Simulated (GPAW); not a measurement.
# ZnS (F-43m) in GPAW: a series of runs

One crystal, ZnS, is run at these levels: BP86, RPBE, LDA, TPSS, PBE; tasks: band structure, equation of state.

Everything below comes from runs of GPAW 26.7.0. Logs are shortened: lines on timing, memory, paths and dates and some standing lists are left out, and cuts for length are marked. The log counts tension as positive stress, the text compression.

**Experimental background.**

From “Electronic, vibrational, and thermodynamic properties of ZnS (zincblende and rocksalt structure)”, 2009, arxiv:0911.5022, for a bulk crystal of ZnS at 19 K: band gap 3.85 eV (direct).

How close the calculation comes is told below.

## (1) The crystal as given

The structure is cubic, space group F-43m (No. 216). Conventional cell: a = 5.404 Å, b = 5.404 Å, c = 5.404 Å, α = 90.00°, β = 90.00°, γ = 90.00°. Zn (site symmetry -43m) is surrounded by 4 S at 2.34 Å. S (site symmetry -43m) has 4 Zn at 2.34 Å as nearest neighbours.

## (2) Band structure, BP86

File run.py:

```python
from ase.dft.bandgap import bandgap
from ase.io import write
from ase.spacegroup import crystal
from ase.units import GPa
from gpaw import GPAW, PW, setup_paths

setup_paths.insert(0, '.')

# Zn 4c
# S 4a
atoms = crystal(['Zn', 'S'],
                basis=[[0.25, 0.25, 0.25],
                       [0.0, 0.0, 0.0]],
                spacegroup=216, setting=1,  # F-43m
                cellpar=[5.404, 5.404, 5.404, 90.0, 90.0, 90.0],
                primitive_cell=True)

calc = GPAW(mode=PW(600),
            xc='GGA_X_B88+GGA_C_P86',
            kpts={'size': (7, 7, 7), 'gamma': True},
            occupations={'name': 'fermi-dirac', 'width': 0.05},
            nbands=18,
            convergence={'density': 1e-05, 'energy': 1e-05},
            maxiter=150,
            txt='gpaw.txt')
atoms.calc = calc
energy = atoms.get_potential_energy()
forces = atoms.get_forces()
stress = atoms.get_stress()
calc.write('gs.gpw')
write('result.traj', atoms)
print(f'Energy: {energy:.6f} eV')
print('Forces (eV/A):')
print(forces.round(4))
print('Stress (GPa):', (stress / GPa).round(3))
print('Fermi level:', round(calc.get_fermi_level(), 4), 'eV')
print(f'Gap: {bandgap(calc)[0]:.4f} eV, direct: {bandgap(calc, direct=True)[0]:.4f} eV')

path = atoms.cell.bandpath('GXWKGLUWLK,UX', npoints=100, eps=1e-4)
bs_calc = calc.fixed_density(kpts=path, symmetry='off', nbands=28,
                             convergence={'bands': 'CBM+6.0', 'eigenstates': 1e-6}, txt='bands.txt')
bs = bs_calc.band_structure()
bs.write('bs.json')
print(f'Gap on the path: {bandgap(bs_calc)[0]:.4f} eV')
```

Potentials or basis: PAW data sets generated in the run's folder for this functional, pw.

The run is started by

```bash
> gpaw-setup -f GGA_X_B88+GGA_C_P86 S Zn
> OMP_NUM_THREADS=1 python run.py
```

gpaw.txt:

```text
__  _  _
 | _ |_)|_||  |
 |__||  | ||/\| - 26.7.0

Input parameters:
  mode=PW(ecut=600.0),
  convergence={'density': 1e-05, 'energy': 1e-05},
  kpts=MonkhorstPack(size=(7, 7, 7), gamma=True),
  maxiter=150,
  nbands=18,
  occupations=Occupations(name='fermi-dirac', width=0.05),
  xc=XC(name='GGA_X_B88+GGA_C_P86')

Diagonalizing LCAO Hamiltonian
Converting LCAO to pw mode

           Zn

       S

Atoms  # Å, Bohr magnetons
|   | symbol |        x |        y |        z |    initial magnetic moments |
|---|--------|----------|----------|----------|-----------------------------|
| 0 |     Zn | 1.351000 | 1.351000 | 1.351000 | ( 0.0000,  0.0000,  0.0000) |
| 1 |      S | 0.000000 | 0.000000 | 0.000000 | ( 0.0000,  0.0000,  0.0000) |

Unit cell  # Å
| periodic |        x |        y |        z |  lengths |    angles |
|----------|----------|----------|----------|----------|-----------|
|      yes | 0.000000 | 2.702000 | 2.702000 | 3.821205 | 60.000000 |
|      yes | 2.702000 | 0.000000 | 2.702000 | 3.821205 | 60.000000 |
|      yes | 2.702000 | 2.702000 | 0.000000 | 3.821205 | 60.000000 |

Number of symmetries: 24
Symmetry operations  # r_c * U_cc + t_c -> r_c
|    | kind |            matrix            |
|----|------|------------------------------|
|  0 |  E   |  1, 0, 0,  0, 1, 0,  0, 0, 1 |
|  1 |  σ   |  1, 0, 0,  0, 0, 1,  0, 1, 0 |
|  2 |  σ   |  1, 0,-1,  0, 1,-1,  0, 0,-1 |
|  3 |  C3  |  1, 0,-1,  0, 0,-1,  0, 1,-1 |
|  4 |  C3  |  1,-1, 0,  0,-1, 1,  0,-1, 0 |
|  5 |  σ   |  1,-1, 0,  0,-1, 0,  0,-1, 1 |
|  6 |  σ   |  0, 1, 0,  1, 0, 0,  0, 0, 1 |
|  7 |  C3  |  0, 1, 0,  0, 0, 1,  1, 0, 0 |
|  8 |  C2  |  0, 1,-1,  1, 0,-1,  0, 0,-1 |
|  9 |  S4  |  0, 1,-1,  0, 0,-1,  1, 0,-1 |
| 10 |  C3  |  0, 0, 1,  1, 0, 0,  0, 1, 0 |
| 11 |  σ   |  0, 0, 1,  0, 1, 0,  1, 0, 0 |
| 12 |  S4  |  0, 0,-1,  1, 0,-1,  0, 1,-1 |
| 13 |  C3  |  0, 0,-1,  0, 1,-1,  1, 0,-1 |
| 14 |  S4  |  0,-1, 1,  1,-1, 0,  0,-1, 0 |
| 15 |  C2  |  0,-1, 1,  0,-1, 0,  1,-1, 0 |
| 16 |  C3  |  0,-1, 0,  1,-1, 0,  0,-1, 1 |
| 17 |  S4  |  0,-1, 0,  0,-1, 1,  1,-1, 0 |
| 18 |  S4  | -1, 1, 0, -1, 0, 1, -1, 0, 0 |
| 19 |  C3  | -1, 1, 0, -1, 0, 0, -1, 0, 1 |
| 20 |  C3  | -1, 0, 1, -1, 1, 0, -1, 0, 0 |
| 21 |  S4  | -1, 0, 1, -1, 0, 0, -1, 1, 0 |
| 22 |  σ   | -1, 0, 0, -1, 1, 0, -1, 0, 1 |
| 23 |  C2  | -1, 0, 0, -1, 0, 1, -1, 1, 0 |

BZ-sampling:
  Number of BZ points: 343
  Number of IBZ points: 20

  Monkhorst-Pack size: [7, 7, 7]
  Monkhorst-Pack shift: [0, 0, 0]

K-points  # in reciprocal-cell coordinates
|     |                                coordinates |     weight |
|-----|--------------------------------------------|------------|
|   0 | (  0.00000000,   0.00000000,   0.00000000) | 0.00291545 |
|   1 | (  0.14285714,   0.14285714,   0.00000000) | 0.01749271 |
|   2 | (  0.14285714,   0.14285714,   0.14285714) | 0.02332362 |
|   3 | (  0.28571429,   0.14285714,   0.14285714) | 0.03498542 |
|   4 | (  0.28571429,   0.28571429,   0.00000000) | 0.01749271 |
|   5 | (  0.28571429,   0.28571429,   0.14285714) | 0.06997085 |
|   6 | (  0.28571429,   0.28571429,   0.28571429) | 0.02332362 |
|   7 | (  0.42857143,  -0.28571429,  -0.28571429) | 0.03498542 |
|   8 | (  0.42857143,   0.28571429,  -0.42857143) | 0.13994169 |
|   9 | (  0.42857143,   0.28571429,  -0.28571429) | 0.06997085 |
| ... |                                            |            |
|  19 | (  0.42857143,   0.42857143,   0.42857143) | 0.02332362 |

Plane wave coefficients: 1363
Cutoff: 600.0 eV

Spin-components: 1 (collinear spins)
Bands:           18
Projectors:      11
Spin-degeneracy: 2
Datatype:        complex128

Parallelization:
  kpt:    1
  domain: 1
  band:   1

Density:
  Valence electrons: 18.0
  Components: 1
  Grid points: [24 24 24]
  Charge: 0.0  # |e|

Potential:
  Grid points: [24 24 24]

species:
  Zn:
    name:    Zinc
    Z:       30.0
    valence: 12
    core:    18
    charge:  0.0  # [|e|]
    compensation charges:
      type: gauss
      rc: 0.37  # [Å]
      lmax: 2
    cutoffs:
      filter: 2.14  # [Å]
      core: 2.28  # [Å]
    projectors
    | kind |    occ | energy [eV] | rcut [Å] |
    |------|--------|-------------|----------|
    |   4s |  2.000 |      -6.160 |    1.286 |
    |   4p |  0.000 |      -1.203 |    1.270 |
    |   3d | 10.000 |     -10.291 |    1.180 |
    |    s |        |      21.052 |    1.286 |
    |    p |        |      26.009 |    1.270 |
    |    d |        |      16.920 |    1.180 |

    Using partial waves for Zn as LCAO basis

  S:
    name:    Sulfur
    Z:       16.0
    valence: 6
    core:    10
    charge:  0.0  # [|e|]
    compensation charges:
      type: gauss
      rc: 0.24  # [Å]
      lmax: 2
    cutoffs:
      filter: 1.77  # [Å]
      core: 1.66  # [Å]
    projectors
    | kind |    occ | energy [eV] | rcut [Å] |
    |------|--------|-------------|----------|
    |   3s |  2.000 |     -17.353 |    0.974 |
    |   3p |  4.000 |      -7.104 |    0.979 |
    |    s |        |       9.859 |    0.974 |
    |    p |        |      20.108 |    0.979 |
    |    d |        |       0.000 |    0.900 |

    Using partial waves for S as LCAO basis

Reference energy: -59739.537562  # eV

eigensolver:
  PPCG
  Converge bands: occupied
  niter=2

density mixing:
  MSR1-Mixer
  Pratt-step length: 0.05
  Maximum mixing coefficient: 0.75
  Old densities: 10
  SVD Regularization: 0.005
  Good broyden scale: 1.0
  Trust region scale: 1.0
  Backstep threshold: 4.0
  History deletion threshold: 6.0
  Fourier metric: weight=20.0, sigma=0.015

occupation numbers:
  Fermi-Dirac:
    width: 0.0500  # eV

poisson solver:
  ecut: 4800.0  # eV

xc functional:
  name: GGA_X_B88+GGA_C_P86 with 2 nearest neighbor stencil

convergence criteria:
- Maximum integral of absolute [dens]ity change: 1e-05 electrons / valence electron
- Maximum [total energy] change in last 3 cyles: 1e-05 eV / valence electron
- Maximum integral of absolute [eigenst]ate change: 4e-08 eV^2 / valence electron
maximum number of iterations: 150

SCF iterations
|iter     | |      energy | eigst |  dens |
|---------|-|-------------|-------|-------|
|iter:   1| |   -7.063185 | -0.07 |       |
|iter:   2| |   -6.977116 | -1.78 | -1.18 |
|iter:   3| |   -6.689547 | -1.51 | -1.23 |
|iter:   4| |   -6.688973 | -2.73 | -1.80 |
|iter:   5| |   -6.689968 | -3.81 | -2.24 |
|iter:   6| |   -6.689865 | -4.34 | -3.02 |
|iter:   7| |   -6.689879c| -5.29 | -3.62 |
|iter:   8| |   -6.689884c| -6.34 | -3.94 |
|iter:   9| |   -6.689884c| -8.49c| -5.13c|

Converged in 9 steps
Energy contributions relative to reference atoms: (reference = -59739.537562)

Energy contributions:
  Kinetic:          11.520871
  Coulomb:          -9.851410
  Zero:              0.055845
  External:          0.000000
  Xc:               -8.415190
  Entropy:          -0.000000
  Spinorbit:         0.000000
  ----------------------------
  Free energy:      -6.689884
  Extrapolated:     -6.689884

dipole moment: (-20.008412, -20.008412, -20.008412)  # |e|*Ang

Fermi level: 4.609
Eigenvalues  # (at kpt = [0.000, 0.000, 0.000])
| band index |      eig [eV] | occ [0-2] |
|------------|---------------|-----------|
|          0 |        -9.495 |     2.000 |
|          1 |        -2.708 |     2.000 |
|          2 |        -2.708 |     2.000 |
|          3 |        -2.708 |     2.000 |
|          4 |        -2.218 |     2.000 |
|          5 |        -2.218 |     2.000 |
[... 10 lines left out ...]
|         16 |        18.189 |     0.000 |
|         17 |        18.189 |     0.000 |

Gap: 2.052 eV
Transition (v -> c):
  (s=0, k=0, n=8, [0.00, 0.00, 0.00]) -> (s=0, k=0, n=9, [0.00, 0.00, 0.00])
No difference between direct/indirect transitions

Forces  # eV/Ang
|       x |       y |        z |
|---------|---------|----------|
| 0.00000 | 0.00000 |  0.00000 |  # Zn   0
| 0.00000 | 0.00000 | -0.00000 |  # S    1

Stress tensor  # eV/Ang^3
|         x |         y |         z |
|-----------|-----------|-----------|
| -0.009769 |  0.000000 |  0.000000 |
|  0.000000 | -0.009769 |  0.000000 |
|  0.000000 |  0.000000 | -0.009769 |

# Writing to gs.gpw (mode='')
```

It took 40 s on 1 thread of Intel Xeon Platinum 8488C (Sapphire Rapids), shared host; peak memory 0.26 GiB.

Results:

* Free energy: -6.6899 eV
* Pressure: 1.6 GPa
* Band gap on the k mesh: 2.05 eV, direct
* Band gap along the path: 2.05 eV, direct

Levels at the corners of the path, in eV from the valence-band top:
| point | band 7 | band 8 | band 9 | band 10 | band 11 | band 12 |
| --- | --- | --- | --- | --- | --- | --- |
| Γ | 0.00 | 0.00 | 0.00 | 2.05 | 6.36 | 6.36 |
| X | -4.58 | -2.21 | -2.21 | 3.40 | 4.05 | 10.93 |
| W | -4.60 | -2.74 | -2.71 | 5.70 | 5.99 | 7.83 |
| K | -4.63 | -3.10 | -1.80 | 4.11 | 5.94 | 9.34 |
| Γ | 0.00 | 0.00 | 0.00 | 2.05 | 6.36 | 6.36 |
| L | -5.29 | -0.86 | -0.86 | 3.26 | 6.89 | 6.89 |
| U | -4.63 | -3.10 | -1.80 | 4.11 | 5.94 | 9.34 |
| W | -4.60 | -2.74 | -2.71 | 5.70 | 5.99 | 7.83 |
| L | -5.29 | -0.86 | -0.86 | 3.26 | 6.89 | 6.89 |
| K | -4.63 | -3.10 | -1.80 | 4.11 | 5.94 | 9.34 |
| U | -4.63 | -3.10 | -1.80 | 4.11 | 5.94 | 9.34 |
| X | -4.58 | -2.21 | -2.21 | 3.40 | 4.05 | 10.93 |

## (3) Band structure, RPBE

run.py: that of step 2 with these lines changed.

```diff
@@ -4,5 +4,3 @@
 from ase.units import GPa
-from gpaw import GPAW, PW, setup_paths
-
-setup_paths.insert(0, '.')
+from gpaw import GPAW, PW
 
@@ -18,3 +16,3 @@
 calc = GPAW(mode=PW(600),
-            xc='GGA_X_B88+GGA_C_P86',
+            xc='RPBE',
             kpts={'size': (7, 7, 7), 'gamma': True},
```

Potentials or basis: the program's PAW data sets (release 1.2.1) made for this functional, pw.

The run is started by

```bash
> OMP_NUM_THREADS=1 python run.py
```

It took 38 s on 1 thread of Intel Xeon Platinum 8488C (Sapphire Rapids), shared host; peak memory 0.26 GiB.

Results (log left out):

```
Free energy             : -6.2231 eV
Pressure                : 4.5 GPa
Band gap on the k mesh  : 2.27 eV, direct
Band gap along the path : 2.27 eV, direct
```

Levels at the corners of the path, in eV from the valence-band top:
```csv
point,band 7,band 8,band 9,band 10,band 11,band 12
Γ,0.00,0.00,0.00,2.27,6.44,6.44
X,-4.50,-2.20,-2.20,3.55,4.18,11.14
W,-4.53,-2.71,-2.68,5.81,6.09,7.96
K,-4.56,-3.07,-1.79,4.25,6.05,9.50
Γ,0.00,0.00,0.00,2.27,6.44,6.44
L,-5.23,-0.86,-0.86,3.44,6.97,6.97
U,-4.56,-3.07,-1.79,4.25,6.05,9.50
W,-4.53,-2.71,-2.68,5.81,6.09,7.96
L,-5.23,-0.86,-0.86,3.44,6.97,6.97
K,-4.56,-3.07,-1.79,4.25,6.05,9.50
U,-4.56,-3.07,-1.79,4.25,6.05,9.50
X,-4.50,-2.20,-2.20,3.55,4.18,11.14
```

## (4) Band structure, LDA

run.py: that of step 3 with these lines changed.

```diff
@@ -4,3 +4,5 @@
 from ase.units import GPa
-from gpaw import GPAW, PW
+from gpaw import GPAW, PW, setup_paths
+
+setup_paths.insert(0, '.')
 
@@ -16,6 +18,7 @@
 calc = GPAW(mode=PW(600),
-            xc='RPBE',
+            xc='LDA',
             kpts={'size': (7, 7, 7), 'gamma': True},
             occupations={'name': 'fermi-dirac', 'width': 0.05},
-            nbands=18,
+            setups={'S': 'jth', 'Zn': 'jth'},
+            nbands=-9,
             convergence={'density': 1e-05, 'energy': 1e-05},
@@ -36,4 +39,4 @@
 
-path = atoms.cell.bandpath('GXWKGLUWLK,UX', npoints=100, eps=1e-4)
-bs_calc = calc.fixed_density(kpts=path, symmetry='off', nbands=28,
+path = atoms.cell.bandpath('GXWKGLUWLK,UX', npoints=60, eps=1e-4)
+bs_calc = calc.fixed_density(kpts=path, symmetry='off', nbands=-18,
                              convergence={'bands': 'CBM+6.0', 'eigenstates': 1e-6}, txt='bands.txt')
```

Potentials or basis: JTH PAW 2.0, LDA, pw.

The run is started by

```bash
> OMP_NUM_THREADS=1 python run.py
```

Run time: 34 s. Hardware: 1 thread of Intel Xeon Platinum 8488C (Sapphire Rapids), shared host; peak memory 0.22 GiB.

Results (log left out):

| Property | Result |
| --- | --- |
| Free energy | -8.2238 eV |
| Pressure | -5.1 GPa |
| Band gap on the k mesh | 1.85 eV, direct |
| Band gap along the path | 1.85 eV, direct |

Levels at the corners of the path, in eV from the valence-band top:
```csv
point,band 7,band 8,band 9,band 10,band 11,band 12
Γ,0.00,0.00,0.00,1.85,6.22,6.22
X,-4.66,-2.25,-2.25,3.19,3.89,10.70
W,-4.68,-2.80,-2.77,5.53,5.89,7.66
K,-4.71,-3.18,-1.83,3.93,5.80,9.15
Γ,0.00,0.00,0.00,1.85,6.22,6.22
L,-5.38,-0.88,-0.88,3.09,6.76,6.76
U,-4.71,-3.18,-1.83,3.93,5.80,9.15
W,-4.68,-2.80,-2.77,5.53,5.89,7.66
L,-5.38,-0.88,-0.88,3.09,6.76,6.76
K,-4.71,-3.18,-1.83,3.93,5.80,9.15
U,-4.71,-3.18,-1.83,3.93,5.80,9.15
X,-4.66,-2.25,-2.25,3.19,3.89,10.70
```

Caveat: the program truncates these outside data sets.

## (5) Equation of state, TPSS

File run.py:

```python
from ase.eos import EquationOfState
from ase.io import Trajectory, read
from ase.units import GPa
from gpaw import GPAW, PW

atoms = read('POSCAR')

traj = Trajectory('eos.traj', 'w')
volumes, energies = [], []
for x in [0.94, 0.96, 0.98, 1.0, 1.02, 1.04, 1.06]:
    a = atoms.copy()
    a.set_cell(atoms.cell * x**(1 / 3), scale_atoms=True)
    calc = GPAW(mode=PW(600),
                xc='MGGA_X_TPSS+MGGA_C_TPSS',
                kpts={'size': (7, 7, 7), 'gamma': True},
                occupations={'name': 'fermi-dirac', 'width': 0.05},
                nbands=18,
                convergence={'density': 1e-05, 'energy': 1e-05},
                eigensolver='davidson',
                maxiter=150,
                txt=f'eos-{x:.2f}.txt')
    a.calc = calc
    energies.append(a.get_potential_energy(force_consistent=True))
    volumes.append(a.get_volume())
    p = -a.get_stress()[:3].mean() / GPa
    calc.write(f'eos-{x:.2f}.gpw')
    traj.write(a)
    print(f'{x:.2f} {volumes[-1]:10.4f} A^3 {energies[-1]:14.6f} eV {p:9.3f} GPa', flush=True)

v0, e0, B = EquationOfState(volumes, energies, eos='birchmurnaghan').fit()
print(f'V0 = {v0:.4f} A^3, E0 = {e0:.6f} eV, B0 = {B / GPa:.2f} GPa')
```

File POSCAR:

```
ZnS
1.0
    0.0000000000      2.7020000000      2.7020000000
    2.7020000000      0.0000000000      2.7020000000
    2.7020000000      2.7020000000      0.0000000000
Zn S
1 1
Direct
    0.7500000000      0.7500000000      0.7500000000
    0.0000000000      0.0000000000      0.0000000000
```

Potentials or basis: GPAW PAW data sets (gpaw-data 1.2.1), pw.

The run is started by

```bash
> OMP_NUM_THREADS=1 python run.py
```

It took 4.9 min on 1 thread of Intel Xeon Platinum 8488C (Sapphire Rapids), shared host; peak memory 0.75 GiB.

Results (log left out):

```yaml
Equilibrium_volume: "20.19 Å³/atom (rough: see the caveat)"
Bulk_modulus: 71 GPa (rough)
```

Energy against volume, from the lowest point:
| volume (Å³/atom) | energy (meV/atom) |
| --- | --- |
| 18.543 | 34.32 |
| 18.938 | 19.12 |
| 19.332 | 8.63 |
| 19.727 | 2.39 |
| 20.121 | 0.00 |
| 20.516 | 1.07 |
| 20.910 | 5.24 |

Caveat: the PAW data sets were made with another functional, which shifts forces and pressure a little.

(Continued in part 2 of 2.)
